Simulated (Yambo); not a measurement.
**SnS in Yambo: convergence with bands in self energy**

The system is SnS.

```
Sn S
1.0
     0.00000    2.90000    2.90000
     2.90000    0.00000    2.90000
     2.90000    2.90000    0.00000
Sn S
1 1
Direct
  0.50000 0.50000 0.50000
  0.00000 0.00000 0.00000
```

Measurements of this composition are mostly on another form, of space group No. 62.

| Item | Value |
| --- | --- |
| Program | Yambo 5.3.0 |
| Task | G0W0 quasiparticle levels |
| Functional | PBEsol |
| Potentials or basis | PseudoDojo 0.4 FR PBEsol standard |
| Cutoff | 980 eV |
| Density cutoff | 3918 eV |
| k mesh | 4 × 4 × 4 |
| Occupations | fixed |
| Spin | non-collinear spin, zero start, spin-orbit coupling |
| k mesh of the self-consistent run | 8 × 8 × 8 |
| Random integration of the Coulomb term | yes |
| Direction of the field or of q to 0 | x + y + z |
| Broadening | 0.1 eV |
| States corrected | Γ and the k points of the band edges |
| Frequency dependence of W | plasmon pole |
| Terminator of the band sum in the self-energy | none |
| Quasiparticle equation | linearised (Newton) |
| Imaginary frequency of the plasmon-pole fit | 27.2114 eV |
| Bands in the response | 320 |
| Bands in the self-energy | 60 |
| Cutoff of the response matrix | 6 Ry |
| Cutoff of exchange and Vxc | 72 Ry |
| Bands corrected (first, last) | [19, 24] |

These are the settings of the first run; the series varies bands in self energy, with any setting tied to it.

Problem. The values tried are 60, 100, 180, 320, loosest first. From which on does the quasiparticle gap at the points computed stay within 0.05 eV of the tightest run that finished?

Solution. From 180 on.

```csv
bands in self energy,quasiparticle gap at the points computed (eV)
60,1.031
100,0.934
180,0.875
320,0.847
```

The tightest run that finished is the yardstick and may itself not be fully converged.

Caveat, for the tightest run too: the k mesh is coarse (spacing up to 0.47 Å⁻¹), so the values aren't converged; the potentials hold a filled d shell without the s and p states of that shell, which can shift GW gaps by tenths of an eV, either way; this k mesh misses the band edges, so its gaps are larger than the crystal's; this version prints the column dSc/dw multiplied by 27.2; the quasiparticle gap listed is the Kohn-Sham gap on the denser mesh of the self-consistent run plus the correction found on the GW mesh, so it differs from the gap in the log.

Run times: 4 timed runs behind this (inputs of 2 atoms) needed 64 s to 27 min of wall time each, on one thread of Intel Xeon Platinum 8259CL (Skylake/Cascade Lake). The hosts were shared with other jobs, which can slow a run. The ground-state runs before Yambo's aren't counted.
